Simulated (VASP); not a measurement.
Set up this calculation in VASP 6.6.1, as the native input.

```yaml
Task: single point
Functional: r2SCAN
Dispersion: D3(BJ)
Potentials_or_basis: VASP PAW PBE potentials, release 64 (Li_sv, B, H)
Cutoff: 520 eV
k_mesh: 6 × 6 × 6
Occupations: fermi-dirac, width 0.02 eV
Spin: no spin polarisation
Dipole_correction: no
Further_INCAR_settings: ALGO = Normal; EDIFF = 1e-06; NBANDS = 14
```

Crystal: LiBH4.

```
CELL_PARAMETERS angstrom
0.00000 2.83628 2.89377
2.83628 0.00000 2.89377
2.83628 2.83628 0.00000
ATOMIC_POSITIONS crystal
Li 0.00000 0.00000 0.00000
B 0.50000 0.50000 0.50000
H 0.37679 0.37679 0.37679
H 0.86964 0.37679 0.37679
H 0.37679 0.37679 0.86964
H 0.37679 0.86964 0.37679
```

The cell comes from a database or a generator and needn't be the stable form of this composition.

The input as run:

POSCAR

```
LiBH4
1.0
    0.0000000000      2.8362835400      2.8937740417
    2.8362835400      0.0000000000      2.8937740417
    2.8362835400      2.8362835400      0.0000000000
Li B H
1 1 4
Direct
    0.0000000000      0.0000000000      0.0000000000
    0.5000000000      0.5000000000      0.5000000000
    0.3767870000      0.3767870000      0.3767870000
    0.8696400000      0.3767870000      0.3767870000
    0.3767870000      0.3767870000      0.8696400000
    0.3767870000      0.8696400000      0.3767870000
```

INCAR.step1

```
PREC = Accurate ; ENCUT = 520
ISMEAR = -1 ; SIGMA = 0.02
LREAL = False ; LASPH = True
NELM = 100 ; NBANDS = 14
GGA = PE ; ALGO = Normal
EDIFF = 1E-4 ; LWAVE = True
LCHARG = False
```

INCAR.step2

```
PREC = Accurate ; ENCUT = 520
EDIFF = 1E-6 ; ISMEAR = -1
SIGMA = 0.02 ; LREAL = False
LASPH = True ; NELM = 100
ALGO = Normal ; ISIF = 2
LWAVE = False ; LCHARG = True
METAGGA = R2SCAN ; LMIXTAU = True
IVDW = 12 ; VDW_S6 = 1.0
VDW_S8 = 0.78981345 ; VDW_A1 = 0.49484001
VDW_A2 = 5.73083694 ; LELF = True
LVHAR = True ; NBANDS = 14
ISTART = 1
```

KPOINTS

```
Automatic mesh
0
Gamma
  6 6 6
```

Potentials or basis: VASP PAW PBE potentials, release 64 (Li_sv, B, H).

Command:

```sh
$ cat potpaw_PBE.64/Li_sv/POTCAR potpaw_PBE.64/B/POTCAR potpaw_PBE.64/H/POTCAR > POTCAR
$ cp INCAR.step1 INCAR
$ mpirun -np 1 vasp_std > vasp.out
$ cp INCAR.step2 INCAR
$ mpirun -np 1 vasp_std > vasp.out
```

It gave:

```json
{
 "Largest force": "0.181 eV/Å",
 "Band gap on the k mesh": "6.61 eV, indirect (least direct gap 6.96 eV)",
 "Dispersion energy per atom": "-0.041 eV"
}
```

Caveat: the PAW data sets were made with another functional, which shifts forces and pressure a little.

Wall time 60 s on 1 thread of Intel(R) Xeon(R) Platinum 8488C (Sapphire Rapids), on a shared host, peak memory 0.17 GiB.
